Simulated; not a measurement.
# MnSe (P1): convergence with xc grid

Aim: find how far xc grid must go before the results for MnSe settle, at PBE. This setting moves, with any that are tied to it; all else stays.

Everything below comes from runs of the program. Logs are shortened: lines on timing, memory, paths and dates and some standing lists are left out, and cuts for length are marked.

**1. The cell of the first run**

The typed cell holds 2 atoms: a = 3.867 Å, b = 3.867 Å, c = 3.867 Å, α = 60.00°, β = 60.00°, γ = 60.00°.

The cell is a database's computed one.

The cell isn't the ideal one: atoms moved at random, drawn with an rms of 0.05 Å.

**2. With xc grid 1**

input.yaml

```yaml
crystal:
  lattice:
    - [0.0, 2.7342916492, 2.7342916492]
    - [2.7342916492, 0.0, 2.7342916492]
    - [2.7342916492, 2.7342916492, 0.0]
  atoms:
    - { symbol: Se, position: [0.491839, 0.493054, 0.52051] }
    - { symbol: Mn, position: [0.00102, 0.013162, -0.016852], spin: 4.0 }
hamiltonian:
  xc: pbe
  pseudopotentials: { kind: nc }
magnetization:
  spin_polarized: true
kpoints:
  mp_grid: { grid: [6, 6, 6] }
scf:
  occupations: { method: methfessel_paxton, width: 0.1 }
output:
  forces: true
  stress: true
  eigenvalues: true
basis:
  xc_grid: 1
```

Potentials or basis: NC.

Command:

```bash
dft run input.yaml --threads 2 --pin off --max-ram 5632MiB --backend cpu --events-out ev --progress --plain --runs-dir out
```

The log of the run:

```text
Warning: RAYON_NUM_THREADS=2 ignored (pool sized by the plan → 2); use --threads N
Engine: dft, aarch64-unknown-linux-gnu
Pseudopotentials: kind: nc
Pseudopotential: Se, nc, valence charge 16, recommended cutoff 1170.089609 eV (normal), Se.nc.paw
Pseudopotential: Mn, nc, valence charge 15, recommended cutoff 1306.14654 eV (normal), Mn.nc.paw
Functional definition: PBE
  parameter kappa = 0.804
  parameter beta = 0.06672455060314922
  exchange = pbe_x(kappa = kappa, mu = beta*pi^2/3)
  correlation = pbe_c(beta = beta)
Crystal: 2 atoms, lattice volume = 40.885 Å³
Basis set: ecut = 1306.14654 eV, 4381 PW (Γ)
Bands: 22, of which v1, the nominal top of the filled ones, is band 16 counted from 1 (15 counted from 0)
Symmetry: 1 space group operations
Space group: P1 (ITA 1), of the structure as read, at distance tolerance 3.4e-5 Å
Magnetic group: BNS 1.1 (UNI 1), of the structure as read, at distance tolerance 3.4e-5 Å
k-points: 112 of 216 (time reversal used)
Non-local potential: Se, projectors of the file, l = 0: 2, l = 1: 2, l = 2: 2
Non-local potential: Mn, projectors of the file, l = 0: 2, l = 1: 2, l = 2: 2
Initial density: superposition of atomic densities (chi_scale 0.1, normalization cell, long waves kept (reshape's long-wave potential 0.00 eV rms))
Starting moments: Σ|m| = 4 μB on 1 of 2 sites
Initial wavefunctions: pseudopotential atomic-orbital guess
Functional: x = pbe(κ = 0.804, μ = 0.2195149727645171), c = pbe(β = 0.06672455060314922)
SCF iter   1: F=—  HF=-6367.877138 eV  |F-HF|=—  |Δ(HF+E_count)|=         —  Δρ=3.05e-1 (↑1.09e-1 ↓3.05e-1)  dr2=7.46e1  dr2_m=5.70e0  M=1.667 μB ∫|m|=1.866 μB  β_m=0.30  ethr=3.10e-3  ⟨swp⟩=6.5  Hψ=23429  notcnv=0
preconditioner: auto → Kerker (q_TF=auto, 2.605 Å⁻¹)  [metal: Δε(μ)=0.019 eV  Ē_g=9.416 eV  σ=0.100 eV  W_gap=0.16  n_scr=14 (ndim 8)  ℏωp=20.9 eV  f_vac=0.000  D(μ)=6.44/eV (n_scr^D=112)]
spin=Collinear: Kerker preconditioning applied to the charge; magnetization (m = ρ↑ − ρ↓) channel mixes plain (no charge-response kernel on spin).
SCF iter   2: F=—  HF=-6361.666393 eV  |F-HF|=—  |Δ(HF+E_count)|=    6.21e0  S|Δr|=    0.00e0  Δρ=7.29e-2 (↑6.82e-2 ↓7.29e-2)  dr2=1.73e0  dr2_m=1.10e0  M=4.334 μB ∫|m|=4.334 μB  β_m=1.00  ethr=3.10e-3  ⟨swp⟩=4.3  Hψ=13202  notcnv=0  defer=349
SCF iter   3: F=—  HF=-6361.827138 eV  |F-HF|=—  |Δ(HF+E_count)|=   1.61e-1  S|Δr|=    0.00e0  Δρ=3.68e-2 (↑1.86e-2 ↓3.68e-2)  dr2=4.93e-1  dr2_m=9.51e-2  M=4.582 μB ∫|m|=4.582 μB  β_m=1.00  ethr=3.10e-3  ⟨swp⟩=2.9  Hψ=9718  notcnv=0  defer=347
SCF iter   4: F=—  HF=-6361.727817 eV  |F-HF|=—  |Δ(HF+E_count)|=   9.93e-2  S|Δr|=    0.00e0  Δρ=1.29e-2 (↑1.29e-2 ↓6.49e-3)  dr2=5.44e-2  dr2_m=2.19e-2  M=4.596 μB ∫|m|=4.596 μB  β_m=0.30  ethr=1.59e-3  ⟨swp⟩=2.8  Hψ=10980  notcnv=0  defer=337
Mixer restart at iter 4: flushing history
spin-set hold released at iteration 4 (site moments contracting): the magnetisation degrees of freedom join the quasi-Newton model from the next iteration; the mixer history was flushed
SCF iter   5: F=—  HF=-6361.721504 eV  |F-HF|=—  |Δ(HF+E_count)|=   6.31e-3  S|Δr|=    0.00e0  Δρ=8.49e-3 (↑8.49e-3 ↓6.28e-3)  dr2=1.84e-2  dr2_m=1.40e-2  M=4.629 μB ∫|m|=4.629 μB  β_m=0.59  ethr=1.75e-4  ⟨swp⟩=1.2  Hψ=4802  notcnv=0  defer=337
SCF iter   6: F=—  HF=-6361.722294 eV  |F-HF|=—  |Δ(HF+E_count)|=   7.89e-4  S|Δr|=    0.00e0  Δρ=3.05e-3 (↑3.05e-3 ↓1.83e-3)  dr2=3.50e-3  dr2_m=1.27e-3  M=4.655 μB ∫|m|=4.655 μB  β_m=0.70  ethr=5.94e-5  ⟨swp⟩=2.1  Hψ=6796  notcnv=0  defer=337
SCF iter   7: F=—  HF=-6361.722887 eV  |F-HF|=—  |Δ(HF+E_count)|=   5.94e-4  S|Δr|=    0.00e0  Δρ=5.89e-4 (↑5.89e-4 ↓5.82e-4)  dr2=4.47e-4  dr2_m=4.96e-5  M=4.664 μB ∫|m|=4.664 μB  β_m=0.85  ethr=1.13e-5  ⟨swp⟩=2.3  Hψ=7819  notcnv=0  defer=337
SCF iter   8: F=—  HF=-6361.723021 eV  |F-HF|=—  |Δ(HF+E_count)|=   1.33e-4  S|Δr|=    0.00e0  Δρ=1.59e-4 (↑1.59e-4 ↓1.49e-4)  dr2=4.60e-5  dr2_m=4.39e-7  M=4.661 μB ∫|m|=4.661 μB  β_m=0.92  ethr=1.44e-6  ⟨swp⟩=2.0  Hψ=6014  notcnv=0  defer=337
SCF iter   9: F=—  HF=-6361.722876 eV  |F-HF|=—  |Δ(HF+E_count)|=   1.45e-4  S|Δr|=    0.00e0  Δρ=3.87e-5 (↑3.41e-5 ↓3.87e-5)  dr2=2.49e-6  dr2_m=6.24e-8  M=4.661 μB ∫|m|=4.661 μB  β_m=0.96  ethr=1.48e-7  ⟨swp⟩=2.0  Hψ=6266  notcnv=0  defer=337
SCF iter  10: F=-6361.722877 eV  HF=-6361.722877 eV  |F-HF|=3.50e-8  |Δ(HF+E_count)|=   1.64e-6  S|Δr|=    0.00e0  Δρ=6.64e-6 (↑6.28e-6 ↓6.64e-6)  dr2=3.62e-8  dr2_m=4.05e-9  M=4.661 μB ∫|m|=4.661 μB  ethr=3.23e-10  ⟨swp⟩=8.7  Hψ=27674  notcnv=0
SCF 1 converged in 10 iterations: F = -6361.722877 eV  dr2 = 3.62e-8
this state was not tested for a lower state beside it, because cold or Methfessel-Paxton smearing, or corrected tetrahedra, fill the levels in a way that the test cannot read (fill_not_monotonic; see scf.lower_state_search)
SCF converged after 10 iterations
Magnetization: 4.6610 μB (17.8305 up, 13.1695 down)
Absolute magnetization: 4.6612 μB (∫|ρ↑−ρ↓|)
Spin contamination: 0.0415 ħ² per cell (⟨S²⟩ above its minimum at these occupations)
Per-site moments (μB) at R_I (Å): [(0.0962075393926496, 1.0954945322333012), (4.208506725239919, 1.0954945322333012)]
Free energy (F): -6361.722877 eV
Harris-Foulkes:  -6361.722877 eV  (|F-HF|=3.50e-8)
Internal energy: -6361.723954 eV  (E = F + TS)
E sigma→0 (E₀):  -6361.723146 eV
Entropy (-TS):   0.001077 eV (0.538 meV/atom)
Fermi energy:    11.310426 eV
--- Per-component energies (eV) ---
  E_band       = -646.065089
  E_kinetic    = 3457.939903
  E_local      = -5274.026113  (includes V_loc(G=0)·N_el)
  E_nonlocal   = -1456.680848
  E_hartree    = 1773.979040
  E_xc         = -1273.365842
  E_vxc        = -921.252945  (∫ρ·V_xc dr)
  E_ewald      = -3589.570096
  E_smearing   = 0.001077  (= −TS)
  E_closure    = 0.000000  (closes the sum)
  Σ components = -6361.722877   (vs F -6361.722877, Δ=0.00e0)
--- Forces (eV/Å), atoms counted from 1 ---
  atom   1  Se    -0.10656273    -0.17937365     0.18717400
  atom   2  Mn     0.10665412     0.17952001    -0.18732811
  max |Σ_I F_I| component: 1.54e-4 eV/Å
--- Stress (GPa, compression-positive) ---
       -2.780513      -0.017599       0.018430
       -0.017599      -2.439864       0.031520
        0.018430       0.031520      -2.396858
  P = ⅓ Tr σ = -2.5391 GPa (-25.391 kbar)
--- Band table (eV; the first three rows and the last of 224) ---
  k-point 0 ↑: bands = ["-70.5331", "-39.4287", "-39.4249", "-39.4239", "-36.7576", "-36.7575", "-36.7520", "-36.7515", "-36.7503", "-3.1905", "7.7767", "7.7928", "7.8067", "7.8545", "7.8816", "9.8391", "9.8498", "9.8584", "12.2180", "19.3961", "19.4758", "19.5040"]
  k-point 1 ↑: bands = ["-70.5330", "-39.4297", "-39.4252", "-39.4242", "-36.7574", "-36.7573", "-36.7519", "-36.7514", "-36.7502", "-2.9571", "7.1971", "7.4037", "7.4201", "7.9206", "7.9215", "8.6809", "10.3737", "10.3775", "13.8069", "17.9326", "18.8190", "18.8390"]
  k-point 2 ↑: bands = ["-70.5329", "-39.4318", "-39.4258", "-39.4248", "-36.7570", "-36.7569", "-36.7517", "-36.7512", "-36.7501", "-2.4055", "5.4307", "6.8371", "6.8472", "8.1071", "8.1073", "8.4814", "11.1970", "11.2006", "14.1785", "17.0095", "17.0203", "18.3594"]
  k-point 111 ↓: bands = ["-66.5655", "-36.7260", "-36.7258", "-36.7206", "-36.7199", "-36.7182", "-35.2072", "-35.2022", "-35.2007", "-1.9443", "5.1787", "8.2562", "8.2854", "12.2781", "12.2787", "12.4276", "13.8166", "14.1195", "14.5464", "17.1122", "17.1312", "20.4083"]
```

It took 41 s on 2 threads of Arm Neoverse V1, shared host; peak memory 0.79 GiB.

What came out:

```yaml
Free_energy: -6361.7229 eV
Pressure: -2.5 GPa
Largest_force: 0.281 eV/Å
Band_gap_on_the_k_mesh: none (metal or under the smearing width)
Net_moment: 4.66 μB per cell
Absolute_moment: 4.66 μB per cell
Site_moments: Se +0.10; Mn +4.21 μB
```

**3. With xc grid 2**

Edit input.yaml of step 2 so:

```diff
@@ -22,2 +22,2 @@
 basis:
-  xc_grid: 1
+  xc_grid: 2
```

Potentials or basis: NC.

Command:

```bash
dft run input.yaml --threads 2 --pin off --max-ram 5632MiB --backend cpu --events-out ev --progress --plain --runs-dir out
```

Run time: 41 s. Hardware: 2 threads of Arm Neoverse V1, shared host; peak memory 0.81 GiB.

Results:

```yaml
Free_energy: -6361.7229 eV
Pressure: -2.5 GPa
Largest_force: 0.281 eV/Å
Band_gap_on_the_k_mesh: none (metal or under the smearing width)
Net_moment: 4.66 μB per cell
Absolute_moment: 4.66 μB per cell
Site_moments: Se +0.10; Mn +4.21 μB
```

**4. With xc grid 3**

Edit input.yaml of step 3 so:

```diff
@@ -22,2 +22,2 @@
 basis:
-  xc_grid: 2
+  xc_grid: 3
```

Command:

```bash
dft run input.yaml --threads 2 --pin off --max-ram 5632MiB --backend cpu --events-out ev --progress --plain --runs-dir out
```

Run time: 43 s. Hardware: 2 threads of Arm Neoverse V1, shared host; peak memory 0.87 GiB.

The run converged. Its results:

* Free energy: -6361.7229 eV
* Pressure: -2.5 GPa
* Largest force: 0.281 eV/Å
* Band gap on the k mesh: none (metal or under the smearing width)
* Net moment: 4.66 μB per cell
* Absolute moment: 4.66 μB per cell
* Site moments: Se +0.10; Mn +4.21 μB

**5. With xc grid 4**

Edit input.yaml of step 4 so:

```diff
@@ -22,2 +22,2 @@
 basis:
-  xc_grid: 3
+  xc_grid: 4
```

Command:

```bash
dft run input.yaml --threads 2 --pin off --max-ram 5632MiB --backend cpu --events-out ev --progress --plain --runs-dir out
```

It took 44 s on 2 threads of Arm Neoverse V1, shared host; peak memory 1 GiB.

The run converged. Its results:

* Free energy: -6361.7229 eV
* Pressure: -2.5 GPa
* Largest force: 0.281 eV/Å
* Band gap on the k mesh: none (metal or under the smearing width)
* Net moment: 4.66 μB per cell
* Absolute moment: 4.66 μB per cell
* Site moments: Se +0.10; Mn +4.21 μB

**6. With xc grid 5**

Edit input.yaml of step 5 so:

```diff
@@ -22,2 +22,2 @@
 basis:
-  xc_grid: 4
+  xc_grid: 5
```

Potentials or basis: NC.

Command:

```bash
dft run input.yaml --threads 2 --pin off --max-ram 5632MiB --backend cpu --events-out ev --progress --plain --runs-dir out
```

Run time: 47 s. Hardware: 2 threads of Arm Neoverse V1, shared host; peak memory 1.2 GiB.

The run converged. Its results:

- Free energy: -6361.7229 eV
- Pressure: -2.5 GPa
- Largest force: 0.281 eV/Å
- Band gap on the k mesh: none (metal or under the smearing width)
- Net moment: 4.66 μB per cell
- Absolute moment: 4.66 μB per cell
- Site moments: Se +0.10; Mn +4.21 μB

**7. Result**

| xc grid | energy less the tightest run, at zero smearing (meV/atom) | SCF cycles | CPU time (s) | peak memory (GiB) |
| --- | --- | --- | --- | --- |
| 1 | 0.00 | 10 | 79 | 0.79 |
| 2 | 0.00 | 10 | 80 | 0.81 |
| 3 | 0.00 | 10 | 82 | 0.87 |
| 4 | 0.00 | 10 | 86 | 1 |
| 5 | 0.00 | 10 | 92 | 1.2 |

Against the tightest run, the energy stays within 1 meV/atom from 1 on. The tightest run that finished is the yardstick and may itself not be fully converged.

Caveats: a cell with one magnetic atom can't hold antiferromagnetic order, which such compounds often take; semilocal functionals often make such compounds metallic where correlation or magnetic order opens a gap, which also shifts bond lengths.
